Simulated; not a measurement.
## YCuW₂O₈: field gradients at two levels of theory

Cell: a computed structure from the Materials Project (it need not be an observed phase), ions relaxed with PBE at fixed cell.

Space group P2/c (No. 13); a = 5.0738, b = 6.0751, c = 11.0353 Å, β = 114.22°.

| site | Wyckoff | site symmetry | x | y | z |
| --- | --- | --- | --- | --- | --- |
| Y | 2f | 2 | 0.5000 | 0.6758 | 0.2500 |
| Cu | 2e | 2 | 0.0000 | 0.2583 | 0.2500 |
| W | 4g | 1 | 0.2642 | 0.1716 | 0.0174 |
| O9 | 4g | 1 | 0.7714 | 0.3603 | 0.3628 |
| O13 | 4g | 1 | 0.3495 | 0.9088 | 0.8890 |
| O17 | 4g | 1 | 0.2855 | 0.6478 | 0.3921 |
| O21 | 4g | 1 | 0.8442 | 0.8877 | 0.4061 |

One atom of each set is listed.

First run. Method: Kohn–Sham DFT, PBE, plane waves and PAW, scalar-relativistic, 420 eV cutoff, Γ-centred 5×4×3 k-points, Fermi–Dirac smearing 0.02 eV.

| site | V_zz (10²¹ V/m²) | η |
| --- | --- | --- |
| Y | -6.37 | 0.84 |
| Cu | 2.13 | 0.97 |
| W | 23.3 | 0.59 |
| O9 | -2.62 | 0.91 |
| O13 | 3.52 | 0.95 |
| O17 | -1.73 | 0.65 |
| O21 | -3.04 | 0.73 |

Second run. The same atoms and settings, except that the functional is r2SCAN and the cutoff is 500 eV.

Question: What does the second run give?

Answer: 

```tsv
site	V_zz	η	change of V_zz
Y	-6.51	0.86	-0.14
Cu	2.86	0.78	+0.73
W	23.8	0.58	+0.51
O9	-2.63	0.83	-0.01
O13	3.52	0.92	0.00
O17	-1.85	0.74	-0.12
O21	-3.06	0.82	-0.02
```

The largest change of V_zz is on Cu, from 2.13 to 2.86. In per cent, |V_zz| changes by +2 on Y, +35 on Cu, +2 on W, 0 to +7 on O (all sites that start above 0.5). Where |V_zz| stays above 0.1, η moves most on Cu, from 0.97 to 0.78.

Without spin–orbit coupling the gradients at and beside W can be off by some per cent, at some sites by more.
For the second run: At this cell the r2SCAN pressure is -7 GPa, so with r2SCAN the cell would shrink if it were relaxed. The entry's cell may itself be off. The largest force is 0.5 eV/Å, so the atoms aren't at the calculated equilibrium and relaxing them would move these values.

Cost: of two timed runs behind this (inputs of 24 atoms), the shorter needed 3.7 min of wall time and the longer 9.3 min, on one thread of Arm Neoverse V1. Launch command: `dft run input.yaml --threads 1 --pin off --max-ram 3072MiB --backend cpu --events-out ev --progress --plain --runs-dir out`. The hosts were shared, and the program was a development build.
